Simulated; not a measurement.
The system is MgSe.

```
Se Mg
1.0
     0.00000    2.72550    2.72550
     2.72550    0.00000    2.72550
     2.72550    2.72550    0.00000
Se Mg
1 1
Direct
  0.50000 0.50000 0.50000
  0.00000 0.00000 0.00000
```

Base run:

```yaml
Program: an electronic-structure code
Functional: PBEsol
Potentials_or_basis: all-electron LAPW, non-relativistic
Cutoff: 191 eV (chosen from the basis error)
Basis_error_allowed: 0.001 eV/atom
k_mesh: 8 × 8 × 8
Occupations: fermi-dirac, width 0.05 eV
Spin: no spin polarisation
```

Its results: band gap on the k mesh 1.83 eV, indirect (least direct gap 2.92 eV); pressure 0.3 GPa.

**Question.** The run is repeated on the same cell with these changes: potentials or basis from all-electron LAPW, non-relativistic to all-electron PAW datasets made for the crystal. What comes out?

**Answer.** Band gap on the k mesh 1.77 eV, indirect (least direct gap 2.50 eV); pressure -0.1 GPa.

Caveats: relativity is left out, which matters for the heavier elements (some runs).

The runs don't all hold the same shells in valence.

Time and hardware: of two timed runs behind this (PBEsol band structure; inputs of 2 atoms), the shorter took 5.1 s of wall time and the longer 6.7 s, on one thread of Arm Neoverse V1. The hosts were shared with other jobs. The program was a development build.
